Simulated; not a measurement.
input.yaml

```yaml
crystal:
  lattice:
    - [3.1293068542, 0.0, 0.0]
    - [0.0, 3.1293068542, 0.0]
    - [0.0, 0.0, 26.2586137085]
  atoms:
    - { symbol: Mo, position: [0.5, 0.5, 0.3237033034] }
    - { symbol: Mo, position: [0.0, 0.0, 0.3832895955] }
    - { symbol: Mo, position: [0.5, 0.5, 0.4413675052] }
    - { symbol: Mo, position: [0.0, 0.0, 0.5032592383] }
    - { symbol: Mo, position: [0.5, 0.5, 0.555759912] }
    - { symbol: "N", position: [0.0, 0.0, 0.5892727246] }
    - { symbol: H, position: [0.0153534033, 0.062040359, 0.6273554661] }
basis:
  ecutwfc: 420
kpoints:
  mp_grid: { grid: [9, 9, 1] }
hamiltonian:
  xc: pbesol
scf:
  occupations: { method: gaussian, width: 0.1 }
output:
  forces: true
  eigenvalues: true
relax:
  adjacent_minimum: "off"
  f_tol: 0.03
  max_steps: 70
  constraints: [{ sites: [0, 1] }]
efield:
  axis: 3
  dipole_correction: true
  ramp_width: 0.04
```

Run as
```bash
dft run input.yaml --threads 2 --pin off --max-ram 5120MiB --backend cpu --events-out ev --progress --plain --runs-dir out
```

All numbers below come from DFT PBEsol, scalar-relativistic, plane waves, PAW.

Abridged output (iterations and final results):

```
SCF iter   1: F=—  HF=-24878.144668 eV  |F-HF|=—  |Δ(HF+E_count)|=         —  Δρ=1.20e-2  dr2=4.93e0  ethr=1.77e-3  p=0.066 e·Å  D=4.64e-2 V/Å  ΔV_dip=-1.22 eV  dr2_dipole=1.74e0  V_vac-E_F(+/−)=2.69/3.91 eV  ⟨swp⟩=8.3  Hψ=8907  notcnv=0
efield: sawtooth ramp at fractional position 0.9555 (placed from the atoms, in the widest stretch of the axis that holds none; the zero of the levels goes with the place), width 0.0400; the density the first Hamiltonian is built on has a dipole p = 0.066 e·Å; the dipole correction subtracts the counter field D = 4.64e-2 V/Å, which shifts the + side's vacuum level by -1.22 eV against the − side's; the planar-averaged density in the ramp window peaks in size at 8.2e-6 e/Å³
SCF iter   2: F=—  HF=-24878.071764 eV  |F-HF|=—  |Δ(HF+E_count)|=   7.29e-2  Δρ=7.18e-3  dr2=9.53e-1  ethr=1.77e-3  p=0.105 e·Å  D=7.39e-2 V/Å  ΔV_dip=-1.94 eV  dr2_dipole=2.54e-1  V_vac-E_F(+/−)=2.44/4.38 eV  ⟨swp⟩=2.0  Hψ=2463  notcnv=0  defer=62
SCF iter   3: F=—  HF=-24878.041596 eV  |F-HF|=—  |Δ(HF+E_count)|=   3.02e-2  Δρ=1.14e-3  dr2=1.83e-2  ethr=1.25e-3  p=0.099 e·Å  D=6.97e-2 V/Å  ΔV_dip=-1.83 eV  dr2_dipole=7.51e-3  V_vac-E_F(+/−)=2.36/4.18 eV  ⟨swp⟩=2.2  Hψ=2078  notcnv=0  defer=62
SCF iter   4: F=—  HF=-24878.042569 eV  |F-HF|=—  |Δ(HF+E_count)|=   9.73e-4  Δρ=5.21e-4  dr2=2.63e-3  ethr=2.40e-5  p=0.104 e·Å  D=7.30e-2 V/Å  ΔV_dip=-1.92 eV  dr2_dipole=5.93e-4  V_vac-E_F(+/−)=2.28/4.20 eV  ⟨swp⟩=2.1  Hψ=2551  notcnv=0  defer=55
SCF iter   5: F=—  HF=-24878.042459 eV  |F-HF|=—  |Δ(HF+E_count)|=   1.10e-4  Δρ=1.58e-4  dr2=1.35e-4  ethr=3.46e-6  p=0.105 e·Å  D=7.37e-2 V/Å  ΔV_dip=-1.93 eV  dr2_dipole=2.56e-7  V_vac-E_F(+/−)=2.26/4.19 eV  ⟨swp⟩=2.0  Hψ=2352  notcnv=0  defer=55
SCF iter   6: F=—  HF=-24878.042473 eV  |F-HF|=—  |Δ(HF+E_count)|=   1.35e-5  Δρ=1.18e-4  dr2=9.65e-5  ethr=1.78e-7  p=0.105 e·Å  D=7.40e-2 V/Å  ΔV_dip=-1.94 eV  dr2_dipole=4.23e-6  V_vac-E_F(+/−)=2.25/4.19 eV  ⟨swp⟩=3.2  Hψ=3036  notcnv=0  defer=55
SCF iter   7: F=-24878.042451 eV  HF=-24878.042468 eV  |F-HF|=1.77e-5  |Δ(HF+E_count)|=   4.14e-6  Δρ=4.72e-5  dr2=1.84e-5  ethr=2.96e-8  p=0.105 e·Å  D=7.41e-2 V/Å  ΔV_dip=-1.94 eV  dr2_dipole=2.23e-6  V_vac-E_F(+/−)=2.24/4.19 eV  ⟨swp⟩=12.4  Hψ=8793  notcnv=0
SCF 1 converged in 7 iterations: F = -24878.042451 eV  dr2 = 1.84e-5
relax step   1: F+E_penalty+E_count = -24878.04245072 eV  Δ(F+E_penalty+E_count) = +0.000e0 eV  max|allowed force component| = 1.924e0 eV/Å  Δτ_max = 0.0000 Å  (7 SCF iters, dr2 threshold 2.25e-5 eV, accepted)
Initial density: handed on by an earlier stage of this run
Initial wavefunctions: those handed on with the density
SCF iter   1: F=—  HF=-24878.557423 eV  |F-HF|=—  |Δ(HF+E_count)|=         —  Δρ=1.96e-2  dr2=8.99e0  ethr=3.10e-3  p=0.105 e·Å  D=7.40e-2 V/Å  ΔV_dip=-1.94 eV  dr2_dipole=3.14e0  V_vac-E_F(+/−)=2.08/4.03 eV  ⟨swp⟩=5.6  Hψ=4783  notcnv=0  defer=37
efield: sawtooth ramp at fractional position 0.9555 (handed on by an earlier solve), width 0.0400; the density the first Hamiltonian is built on has a dipole p = 0.105 e·Å; the dipole correction subtracts the counter field D = 7.40e-2 V/Å, which shifts the + side's vacuum level by -1.94 eV against the − side's; the planar-averaged density in the ramp window peaks in size at 2.9e-6 e/Å³
SCF iter   2: F=—  HF=-24878.387264 eV  |F-HF|=—  |Δ(HF+E_count)|=   1.70e-1  Δρ=7.45e-3  dr2=2.55e-1  ethr=3.10e-3  p=0.132 e·Å  D=9.32e-2 V/Å  ΔV_dip=-2.45 eV  dr2_dipole=3.36e-2  V_vac-E_F(+/−)=1.73/4.18 eV  ⟨swp⟩=2.2  Hψ=3184  notcnv=0  defer=43
SCF iter   3: F=—  HF=-24878.366942 eV  |F-HF|=—  |Δ(HF+E_count)|=   2.03e-2  Δρ=3.59e-3  dr2=4.41e-2  ethr=3.35e-4  p=0.121 e·Å  D=8.54e-2 V/Å  ΔV_dip=-2.24 eV  dr2_dipole=1.81e-4  V_vac-E_F(+/−)=1.86/4.11 eV  ⟨swp⟩=2.3  Hψ=2886  notcnv=0  defer=48
SCF iter   4: F=—  HF=-24878.361390 eV  |F-HF|=—  |Δ(HF+E_count)|=   5.55e-3  Δρ=8.96e-4  dr2=8.90e-3  ethr=5.81e-5  p=0.118 e·Å  D=8.28e-2 V/Å  ΔV_dip=-2.17 eV  dr2_dipole=2.58e-4  V_vac-E_F(+/−)=1.91/4.08 eV  ⟨swp⟩=3.4  Hψ=4091  notcnv=0  defer=48
SCF iter   5: F=—  HF=-24878.361117 eV  |F-HF|=—  |Δ(HF+E_count)|=   2.73e-4  Δρ=3.53e-4  dr2=9.65e-4  ethr=1.17e-5  p=0.114 e·Å  D=8.03e-2 V/Å  ΔV_dip=-2.11 eV  dr2_dipole=1.75e-4  V_vac-E_F(+/−)=1.96/4.06 eV  ⟨swp⟩=1.3  Hψ=1988  notcnv=0  defer=49
SCF iter   6: F=—  HF=-24878.361079 eV  |F-HF|=—  |Δ(HF+E_count)|=   3.88e-5  Δρ=1.19e-4  dr2=1.87e-4  ethr=1.27e-6  p=0.111 e·Å  D=7.81e-2 V/Å  ΔV_dip=-2.05 eV  dr2_dipole=3.29e-5  V_vac-E_F(+/−)=2.00/4.05 eV  ⟨swp⟩=2.0  Hψ=2645  notcnv=0  defer=49
SCF iter   7: F=—  HF=-24878.361071 eV  |F-HF|=—  |Δ(HF+E_count)|=   8.03e-6  Δρ=8.77e-5  dr2=1.20e-4  ethr=2.47e-7  p=0.109 e·Å  D=7.70e-2 V/Å  ΔV_dip=-2.02 eV  dr2_dipole=4.29e-6  V_vac-E_F(+/−)=2.03/4.05 eV  ⟨swp⟩=2.0  Hψ=2633  notcnv=0  defer=49
SCF iter   8: F=-24878.361039 eV  HF=-24878.361062 eV  |F-HF|=2.27e-5  |Δ(HF+E_count)|=   8.80e-6  Δρ=6.71e-5  dr2=2.95e-5  ethr=1.32e-7  p=0.108 e·Å  D=7.58e-2 V/Å  ΔV_dip=-1.99 eV  dr2_dipole=5.52e-7  V_vac-E_F(+/−)=2.06/4.05 eV  ⟨swp⟩=11.4  Hψ=8937  notcnv=0
SCF 2 converged in 8 iterations: F = -24878.361039 eV  dr2 = 2.95e-5
relax step   2: F+E_penalty+E_count = -24878.36103902 eV  Δ(F+E_penalty+E_count) = -3.186e-1 eV  max|allowed force component| = 8.485e-1 eV/Å  Δτ_max = 0.1764 Å  (8 SCF iters, dr2 threshold 1.00e-4 eV, accepted)
SCF iter   1: F=—  HF=-24878.549518 eV  |F-HF|=—  |Δ(HF+E_count)|=         —  Δρ=1.50e-2  dr2=1.40e0  ethr=1.76e-3  p=0.108 e·Å  D=7.58e-2 V/Å  ΔV_dip=-1.99 eV  dr2_dipole=3.58e-1  V_vac-E_F(+/−)=2.11/4.10 eV  ⟨swp⟩=1.1  Hψ=7045  notcnv=0  defer=38
efield: sawtooth ramp at fractional position 0.9555 (handed on by an earlier solve), width 0.0400; the density the first Hamiltonian is built on has a dipole p = 0.108 e·Å; the dipole correction subtracts the counter field D = 7.58e-2 V/Å, which shifts the + side's vacuum level by -1.99 eV against the − side's; the planar-averaged density in the ramp window peaks in size at 1.3e-6 e/Å³
SCF iter   2: F=—  HF=-24878.442140 eV  |F-HF|=—  |Δ(HF+E_count)|=   1.07e-1  Δρ=6.25e-3  dr2=2.87e-1  ethr=1.76e-3  p=0.101 e·Å  D=7.14e-2 V/Å  ΔV_dip=-1.87 eV  dr2_dipole=6.09e-2  V_vac-E_F(+/−)=2.20/4.07 eV  ⟨swp⟩=2.5  Hψ=3152  notcnv=0  defer=38
SCF iter   3: F=—  HF=-24878.435424 eV  |F-HF|=—  |Δ(HF+E_count)|=   6.72e-3  Δρ=4.42e-3  dr2=9.98e-2  ethr=3.77e-4  p=0.100 e·Å  D=7.03e-2 V/Å  ΔV_dip=-1.85 eV  dr2_dipole=1.94e-13  V_vac-E_F(+/−)=2.22/4.06 eV  ⟨swp⟩=2.1  Hψ=3431  notcnv=0  defer=48
SCF iter   4: F=—  HF=-24878.419257 eV  |F-HF|=—  |Δ(HF+E_count)|=   1.62e-2  Δρ=1.05e-3  dr2=3.15e-2  ethr=1.31e-4  p=0.098 e·Å  D=6.93e-2 V/Å  ΔV_dip=-1.82 eV  dr2_dipole=1.35e-2  V_vac-E_F(+/−)=2.25/4.07 eV  ⟨swp⟩=2.0  Hψ=3140  notcnv=0  defer=62
SCF iter   5: F=—  HF=-24878.419379 eV  |F-HF|=—  |Δ(HF+E_count)|=   1.21e-4  Δρ=4.53e-4  dr2=9.16e-3  ethr=4.14e-5  p=0.096 e·Å  D=6.75e-2 V/Å  ΔV_dip=-1.77 eV  dr2_dipole=4.26e-3  V_vac-E_F(+/−)=2.29/4.06 eV  ⟨swp⟩=1.2  Hψ=1925  notcnv=0  defer=62
SCF iter   6: F=—  HF=-24878.419120 eV  |F-HF|=—  |Δ(HF+E_count)|=   2.59e-4  Δρ=2.93e-4  dr2=1.09e-3  ethr=1.21e-5  p=0.093 e·Å  D=6.58e-2 V/Å  ΔV_dip=-1.73 eV  dr2_dipole=5.22e-4  V_vac-E_F(+/−)=2.33/4.06 eV  ⟨swp⟩=2.0  Hψ=2466  notcnv=0  defer=62
   ...
SCF iter   5: F=—  HF=-24878.471990 eV  |F-HF|=—  |Δ(HF+E_count)|=   1.05e-7  Δρ=2.50e-5  dr2=3.07e-6  ethr=3.93e-9  p=0.085 e·Å  D=5.98e-2 V/Å  ΔV_dip=-1.57 eV  dr2_dipole=1.99e-7  V_vac-E_F(+/−)=2.49/4.06 eV  ⟨swp⟩=13.0  Hψ=9455  notcnv=0
SCF iter   6: F=-24878.471990 eV  HF=-24878.471990 eV  |F-HF|=1.76e-8  |Δ(HF+E_count)|=   2.02e-7  Δρ=5.55e-6  dr2=1.75e-7  ethr=3.93e-9  p=0.085 e·Å  D=5.98e-2 V/Å  ΔV_dip=-1.57 eV  dr2_dipole=1.28e-8  V_vac-E_F(+/−)=2.49/4.06 eV  ⟨swp⟩=5.2  Hψ=6463  notcnv=0
SCF 8 converged in 6 iterations: F = -24878.471990 eV  dr2 = 1.75e-7
relax step   8: F+E_penalty+E_count = -24878.47199025 eV  Δ(F+E_penalty+E_count) = -2.387e-3 eV  max|allowed force component| = 1.166e-1 eV/Å  Δτ_max = 0.0332 Å  (6 SCF iters, dr2 threshold 2.98e-6 eV, accepted)
SCF iter   1: F=—  HF=-24878.479590 eV  |F-HF|=—  |Δ(HF+E_count)|=         —  Δρ=2.89e-3  dr2=4.82e-2  ethr=3.77e-4  p=0.085 e·Å  D=5.98e-2 V/Å  ΔV_dip=-1.57 eV  dr2_dipole=1.35e-2  V_vac-E_F(+/−)=2.50/4.07 eV  ⟨swp⟩=3.5  Hψ=3757  notcnv=0  defer=69
efield: sawtooth ramp at fractional position 0.9555 (handed on by an earlier solve), width 0.0400; the density the first Hamiltonian is built on has a dipole p = 0.085 e·Å; the dipole correction subtracts the counter field D = 5.98e-2 V/Å, which shifts the + side's vacuum level by -1.57 eV against the − side's; the planar-averaged density in the ramp window peaks in size at 1.2e-6 e/Å³
SCF iter   2: F=—  HF=-24878.476089 eV  |F-HF|=—  |Δ(HF+E_count)|=   3.50e-3  Δρ=1.49e-3  dr2=5.66e-3  ethr=6.34e-5  p=0.084 e·Å  D=5.94e-2 V/Å  ΔV_dip=-1.56 eV  dr2_dipole=2.88e-4  V_vac-E_F(+/−)=2.51/4.07 eV  ⟨swp⟩=2.0  Hψ=2942  notcnv=0  defer=64
SCF iter   3: F=—  HF=-24878.475213 eV  |F-HF|=—  |Δ(HF+E_count)|=   8.76e-4  Δρ=6.59e-4  dr2=1.90e-3  ethr=7.44e-6  p=0.084 e·Å  D=5.93e-2 V/Å  ΔV_dip=-1.56 eV  dr2_dipole=3.18e-4  V_vac-E_F(+/−)=2.51/4.07 eV  ⟨swp⟩=2.9  Hψ=3367  notcnv=0  defer=64
SCF iter   4: F=—  HF=-24878.475084 eV  |F-HF|=—  |Δ(HF+E_count)|=   1.29e-4  Δρ=2.37e-4  dr2=3.34e-4  ethr=2.50e-6  p=0.084 e·Å  D=5.92e-2 V/Å  ΔV_dip=-1.55 eV  dr2_dipole=6.92e-5  V_vac-E_F(+/−)=2.52/4.07 eV  ⟨swp⟩=2.0  Hψ=2534  notcnv=0  defer=64
SCF iter   5: F=—  HF=-24878.475038 eV  |F-HF|=—  |Δ(HF+E_count)|=   4.61e-5  Δρ=7.39e-5  dr2=2.94e-5  ethr=4.40e-7  p=0.084 e·Å  D=5.91e-2 V/Å  ΔV_dip=-1.55 eV  dr2_dipole=3.42e-6  V_vac-E_F(+/−)=2.52/4.08 eV  ⟨swp⟩=2.1  Hψ=2550  notcnv=0  defer=64
SCF iter   6: F=-24878.475035 eV  HF=-24878.475035 eV  |F-HF|=2.73e-7  |Δ(HF+E_count)|=   2.21e-6  Δρ=1.74e-5  dr2=1.35e-6  ethr=4.48e-9  p=0.084 e·Å  D=5.91e-2 V/Å  ΔV_dip=-1.55 eV  dr2_dipole=1.28e-8  V_vac-E_F(+/−)=2.52/4.08 eV  ⟨swp⟩=12.8  Hψ=10301  notcnv=0
SCF iter   7: F=-24878.475036 eV  HF=-24878.475036 eV  |F-HF|=4.67e-8  |Δ(HF+E_count)|=   3.81e-7  Δρ=4.82e-6  dr2=2.13e-7  ethr=1.78e-9  p=0.084 e·Å  D=5.91e-2 V/Å  ΔV_dip=-1.55 eV  dr2_dipole=2.56e-8  V_vac-E_F(+/−)=2.53/4.08 eV  ⟨swp⟩=3.2  Hψ=6426  notcnv=0
SCF 9 converged in 7 iterations: F = -24878.475036 eV  dr2 = 2.13e-7
relax step   9: F+E_penalty+E_count = -24878.47503568 eV  Δ(F+E_penalty+E_count) = -3.045e-3 eV  max|allowed force component| = 1.118e-1 eV/Å  Δτ_max = 0.0468 Å  (7 SCF iters, dr2 threshold 3.41e-6 eV, accepted)
SCF iter   1: F=—  HF=-24878.477851 eV  |F-HF|=—  |Δ(HF+E_count)|=         —  Δρ=3.00e-3  dr2=5.93e-2  ethr=4.41e-4  p=0.084 e·Å  D=5.91e-2 V/Å  ΔV_dip=-1.55 eV  dr2_dipole=2.06e-2  V_vac-E_F(+/−)=2.54/4.09 eV  ⟨swp⟩=2.1  Hψ=3543  notcnv=0  defer=73
efield: sawtooth ramp at fractional position 0.9555 (handed on by an earlier solve), width 0.0400; the density the first Hamiltonian is built on has a dipole p = 0.084 e·Å; the dipole correction subtracts the counter field D = 5.91e-2 V/Å, which shifts the + side's vacuum level by -1.55 eV against the − side's; the planar-averaged density in the ramp window peaks in size at 8.0e-7 e/Å³
SCF iter   2: F=—  HF=-24878.475096 eV  |F-HF|=—  |Δ(HF+E_count)|=   2.75e-3  Δρ=9.73e-4  dr2=9.50e-3  ethr=7.80e-5  p=0.082 e·Å  D=5.77e-2 V/Å  ΔV_dip=-1.52 eV  dr2_dipole=2.50e-3  V_vac-E_F(+/−)=2.56/4.08 eV  ⟨swp⟩=2.0  Hψ=2450  notcnv=0  defer=65
SCF iter   3: F=—  HF=-24878.474926 eV  |F-HF|=—  |Δ(HF+E_count)|=   1.70e-4  Δρ=7.18e-4  dr2=1.42e-3  ethr=1.25e-5  p=0.082 e·Å  D=5.80e-2 V/Å  ΔV_dip=-1.52 eV  dr2_dipole=7.92e-7  V_vac-E_F(+/−)=2.55/4.08 eV  ⟨swp⟩=2.0  Hψ=3033  notcnv=0  defer=65
SCF iter   4: F=—  HF=-24878.474595 eV  |F-HF|=—  |Δ(HF+E_count)|=   3.31e-4  Δρ=1.24e-4  dr2=1.40e-4  ethr=1.87e-6  p=0.082 e·Å  D=5.79e-2 V/Å  ΔV_dip=-1.52 eV  dr2_dipole=3.14e-5  V_vac-E_F(+/−)=2.56/4.08 eV  ⟨swp⟩=2.7  Hψ=3319  notcnv=0  defer=65
SCF iter   5: F=—  HF=-24878.474592 eV  |F-HF|=—  |Δ(HF+E_count)|=   3.10e-6  Δρ=4.54e-5  dr2=1.77e-5  ethr=1.85e-7  p=0.082 e·Å  D=5.79e-2 V/Å  ΔV_dip=-1.52 eV  dr2_dipole=1.96e-6  V_vac-E_F(+/−)=2.56/4.08 eV  ⟨swp⟩=2.2  Hψ=2547  notcnv=0  defer=65
SCF iter   6: F=-24878.474591 eV  HF=-24878.474592 eV  |F-HF|=4.48e-7  |Δ(HF+E_count)|=   1.85e-7  Δρ=1.14e-5  dr2=1.07e-6  ethr=1.51e-8  p=0.082 e·Å  D=5.79e-2 V/Å  ΔV_dip=-1.52 eV  dr2_dipole=4.42e-8  V_vac-E_F(+/−)=2.56/4.08 eV  ⟨swp⟩=12.9  Hψ=8522  notcnv=0
SCF 10 converged in 6 iterations: F = -24878.474591 eV  dr2 = 1.07e-6
relax step  10: F+E_penalty+E_count = -24878.47459110 eV  Δ(F+E_penalty+E_count) = +4.446e-4 eV  max|allowed force component| = 6.649e-2 eV/Å  Δτ_max = 0.0350 Å  (6 SCF iters, dr2 threshold 1.15e-5 eV, rejected (line search))
SCF iter   1: F=—  HF=-24878.477666 eV  |F-HF|=—  |Δ(HF+E_count)|=         —  Δρ=2.19e-3  dr2=2.51e-2  ethr=3.90e-4  p=0.082 e·Å  D=5.79e-2 V/Å  ΔV_dip=-1.52 eV  dr2_dipole=7.96e-3  V_vac-E_F(+/−)=2.55/4.07 eV  ⟨swp⟩=2.0  Hψ=3545  notcnv=0  defer=63
efield: sawtooth ramp at fractional position 0.9555 (handed on by an earlier solve), width 0.0400; the density the first Hamiltonian is built on has a dipole p = 0.082 e·Å; the dipole correction subtracts the counter field D = 5.79e-2 V/Å, which shifts the + side's vacuum level by -1.52 eV against the − side's; the planar-averaged density in the ramp window peaks in size at 1.0e-6 e/Å³
SCF iter   2: F=—  HF=-24878.476151 eV  |F-HF|=—  |Δ(HF+E_count)|=   1.52e-3  Δρ=7.29e-4  dr2=4.97e-3  ethr=3.30e-5  p=0.084 e·Å  D=5.90e-2 V/Å  ΔV_dip=-1.55 eV  dr2_dipole=1.10e-3  V_vac-E_F(+/−)=2.54/4.08 eV  ⟨swp⟩=2.0  Hψ=2652  notcnv=0  defer=65
SCF iter   3: F=—  HF=-24878.475984 eV  |F-HF|=—  |Δ(HF+E_count)|=   1.67e-4  Δρ=5.72e-4  dr2=1.11e-3  ethr=6.54e-6  p=0.083 e·Å  D=5.86e-2 V/Å  ΔV_dip=-1.54 eV  dr2_dipole=1.65e-5  V_vac-E_F(+/−)=2.54/4.08 eV  ⟨swp⟩=2.0  Hψ=3185  notcnv=0  defer=65
SCF iter   4: F=—  HF=-24878.475753 eV  |F-HF|=—  |Δ(HF+E_count)|=   2.31e-4  Δρ=1.07e-4  dr2=8.86e-5  ethr=1.46e-6  p=0.083 e·Å  D=5.87e-2 V/Å  ΔV_dip=-1.54 eV  dr2_dipole=1.35e-5  V_vac-E_F(+/−)=2.54/4.08 eV  ⟨swp⟩=2.2  Hψ=3215  notcnv=0  defer=65
SCF iter   5: F=—  HF=-24878.475872 eV  |F-HF|=—  |Δ(HF+E_count)|=   1.19e-4  Δρ=3.51e-5  dr2=1.08e-5  ethr=1.17e-7  p=0.083 e·Å  D=5.87e-2 V/Å  ΔV_dip=-1.54 eV  dr2_dipole=1.07e-6  V_vac-E_F(+/−)=2.54/4.08 eV  ⟨swp⟩=2.8  Hψ=2721  notcnv=0  defer=65
SCF iter   6: F=—  HF=-24878.475872 eV  |F-HF|=—  |Δ(HF+E_count)|=   3.13e-7  Δρ=8.10e-6  dr2=3.17e-7  ethr=1.42e-8  p=0.083 e·Å  D=5.86e-2 V/Å  ΔV_dip=-1.54 eV  dr2_dipole=3.15e-9  V_vac-E_F(+/−)=2.54/4.08 eV  ⟨swp⟩=2.0  Hψ=2308  notcnv=0  defer=65
SCF iter   7: F=—  HF=-24878.475873 eV  |F-HF|=—  |Δ(HF+E_count)|=   1.58e-7  Δρ=4.12e-6  dr2=1.06e-7  ethr=1.32e-10  p=0.083 e·Å  D=5.86e-2 V/Å  ΔV_dip=-1.54 eV  dr2_dipole=1.10e-9  V_vac-E_F(+/−)=2.54/4.08 eV  ⟨swp⟩=13.3  Hψ=9427  notcnv=0
SCF iter   8: F=-24878.475873 eV  HF=-24878.475873 eV  |F-HF|=9.20e-9  |Δ(HF+E_count)|=   1.49e-8  Δρ=1.34e-6  dr2=1.59e-8  ethr=1.32e-10  p=0.083 e·Å  D=5.86e-2 V/Å  ΔV_dip=-1.54 eV  dr2_dipole=8.84e-11  V_vac-E_F(+/−)=2.54/4.08 eV  ⟨swp⟩=4.7  Hψ=5911  notcnv=0
SCF 11 converged in 8 iterations: F = -24878.475873 eV  dr2 = 1.59e-8
relax step  11: F+E_penalty+E_count = -24878.47587255 eV  Δ(F+E_penalty+E_count) = -8.369e-4 eV  max|allowed force component| = 8.859e-3 eV/Å  Δτ_max = 0.0175 Å  (8 SCF iters, accepted)
SCF converged after 8 iterations
Free energy (F): -24878.475873 eV
Harris-Foulkes:  -24878.475873 eV  (|F-HF|=9.20e-9)
Internal energy: -24878.440869 eV  (E = F + TS)
E sigma→0 (E₀):  -24878.458371 eV
Entropy (-TS):   -0.035004 eV (-5.001 meV/atom)
Fermi energy:    4.636894 eV
Dipole field:    D = 0.058616 V/Å  (p = 0.083296 e·Å, saw-weighted, corrected)
Work function:   Φ+ = 2.5436 eV   Φ− = 4.0828 eV
Levels:          The Fermi level and band energies are counted from a zero that moves with the ramp; work functions are not
--- Per-component energies (eV) ---
  E_band       = -1456.876993
  E_kinetic    = 2346.201687
  E_local      = -113197.572631  (includes V_loc(G=0)·N_el)
  E_nonlocal   = 773.693255
  E_hartree    = 55294.539402
  E_xc         = -976.148785
  E_vxc        = -1224.260244  (∫ρ·V_xc dr)
  E_paw        = -15842.821148  (= ΣΔE_a)
  E_vpaw       = -746.506540  (= ΣTr[D̂ρ^β])
  E_aug_tail   = -0.000941  (compensation charges beyond the density's cutoff)
  E_efield     = 0.002441  (sawtooth field / dipole correction)
  E_vefield    = 2.516470  (∫n·V_field dr)
  E_ewald      = 46722.591256
  E_core_change = 1.074595  (= ΣΔE_core)
  E_smearing   = -0.035004  (= −TS)
--- Forces (eV/Å), atoms counted from 1 ---
  atom   1  Mo    -0.00015133     0.16175146     1.52915453
  atom   2  Mo    -0.00059732    -0.16449994    -1.52935198
  atom   3  Mo     0.00086192     0.00160996    -0.00217425
  atom   4  Mo    -0.00065265    -0.00261081    -0.00102398
  atom   5  Mo    -0.00111654     0.00885869     0.00147131
  atom   6  N      0.00083569    -0.00057452     0.00701119
  atom   7  H      0.00081851    -0.00457427    -0.00506533
--- Band table (eV; the first three rows and the last of 41) ---
  k-point 0: bands = ["-56.9658", "-56.5359", "-56.2956", "-56.1429", "-55.9069", "-31.1770", "-31.1146", "-31.0522", "-30.8354", "-30.7123", "-30.7096", "-30.5417", "-30.3207", "-30.3108", "-30.2605", "-29.9967", "-29.9920", "-29.8605", "-29.7020", "-29.7020", "-12.7516", "-4.2291", "-1.8717", "-1.0220", "-0.5004", "-0.2547", "0.0109", "0.3348", "0.9776", "1.0966", "2.1307", "2.9422", "3.1694", "3.3627", "3.4076", "3.5606", "3.8907", "4.3373", "4.5741", "4.6368", "4.8481", "5.1775", "5.5208", "5.5926", "5.6436", "6.4098"]
  k-point 1: bands = ["-56.9607", "-56.5237", "-56.2932", "-56.1458", "-55.9109", "-31.2201", "-31.1013", "-31.0849", "-30.8532", "-30.7596", "-30.6882", "-30.5021", "-30.4020", "-30.3124", "-30.1677", "-30.0524", "-30.0094", "-29.8269", "-29.7228", "-29.7193", "-12.6749", "-4.1877", "-1.6583", "-1.0040", "-0.4564", "-0.1459", "0.1171", "0.1650", "0.9046", "1.3034", "2.1495", "2.6708", "3.0410", "3.0756", "3.4935", "3.5708", "4.0061", "4.1850", "4.4932", "4.8771", "5.0344", "5.2495", "5.5350", "5.7435", "5.8370", "6.2397"]
  k-point 2: bands = ["-56.9478", "-56.4897", "-56.2900", "-56.1527", "-55.9215", "-31.3315", "-31.1607", "-31.0680", "-30.9261", "-30.8149", "-30.6261", "-30.5060", "-30.4404", "-30.2911", "-30.1308", "-30.0860", "-30.0480", "-29.8279", "-29.7652", "-29.7361", "-12.4756", "-4.1290", "-1.4108", "-0.9219", "-0.3710", "-0.2627", "-0.0013", "0.6339", "0.9021", "1.8414", "2.1476", "2.5579", "2.5666", "3.1584", "3.4056", "3.6831", "3.8545", "4.0481", "4.7383", "4.9012", "4.9272", "5.2376", "5.7599", "5.9738", "5.9751", "6.2462"]
  k-point 40: bands = ["-56.9160", "-56.3829", "-56.3273", "-56.1580", "-55.9416", "-31.5269", "-31.3058", "-31.0909", "-31.0424", "-30.9110", "-30.6109", "-30.5237", "-30.3680", "-30.2823", "-30.2748", "-30.0732", "-30.0232", "-29.9424", "-29.7862", "-29.7699", "-12.1318", "-3.5671", "-2.3484", "-0.7397", "-0.0413", "0.0267", "0.7710", "1.3763", "1.4592", "1.6104", "1.8844", "2.3475", "2.5758", "2.9347", "3.2976", "3.7922", "4.3750", "4.4805", "4.5993", "4.9284", "5.5507", "5.8396", "5.9970", "6.1439", "6.5686", "6.7777"]
--- Relaxed structure (11 steps of the walk, 9 accepted, 0 SCFs on fresh bases) ---
  F+E_penalty+E_count = -24878.47587255 eV   max|allowed force component| = 8.859e-3 eV/Å
  atoms:
    - { symbol: Mo, position: [0.5, 0.5, 0.32370330] }
    - { symbol: Mo, position: [0.0, 0.0, 0.3832895955] }
    - { symbol: Mo, position: [0.49993798, 0.50953424, 0.44235852] }
    - { symbol: Mo, position: [-4.73131499e-5, -0.01090542, 0.49945205] }
    - { symbol: Mo, position: [0.49991317, 0.54814734, 0.56189149] }
    - { symbol: N, position: [-0.00013868, -0.05043743, 0.58746647] }
    - { symbol: H, position: [-0.00030236, 0.11934972, 0.62139318] }
```

The relaxation met its thresholds.

Time: 69 s on 2 threads of AMD EPYC 9R45 96-Core Processor (Zen 5), on a shared host, peak memory 0.77 GiB.